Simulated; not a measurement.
Li: the effect of target pressure

Li:

```xyz
1
Lattice="-1.7547 1.7547 1.7547 1.7547 -1.7547 1.7547 1.7547 1.7547 -1.7547" Properties=species:S:1:pos:R:3 pbc="T T T"
Li    0.0000    0.0000    0.0000
```

Alike in all runs:

* Program: an electronic-structure code
* Task: relaxation of cell and atoms
* Functional: PBEsol
* Potentials or basis: all-electron LAPW, scalar-relativistic
* Basis error allowed: 0.001 eV/atom
* k mesh: 11 × 11 × 11
* Occupations: fermi-dirac, width 0.05 eV
* Spin: no spin polarisation

Each run relaxes the cell or the atoms first.

Question: One run gave: relaxed volume 15.87 Å³/atom. Which target pressure did it use?
A. 5 GPa
B. 20 GPa
C. 0 GPa
D. 10 GPa
E. 30 GPa

Answer: A.

| target pressure | relaxed volume (Å³/atom) |
| --- | --- |
| 0 GPa | 20.16 |
| 5 GPa | 15.87 |
| 10 GPa | 13.79 |
| 20 GPa | 11.50 |
| 30 GPa | 10.16 |

Caveats: the volume moved by over 15 % (some runs).

Time and hardware: 5 timed runs behind this (PBEsol cell relaxation) took 10 to 26 s of wall time each (median 17 s), on one thread of Intel Xeon at 2.5 GHz (Skylake/Cascade Lake). The hosts were shared, so the times are rough. The program was a development build.
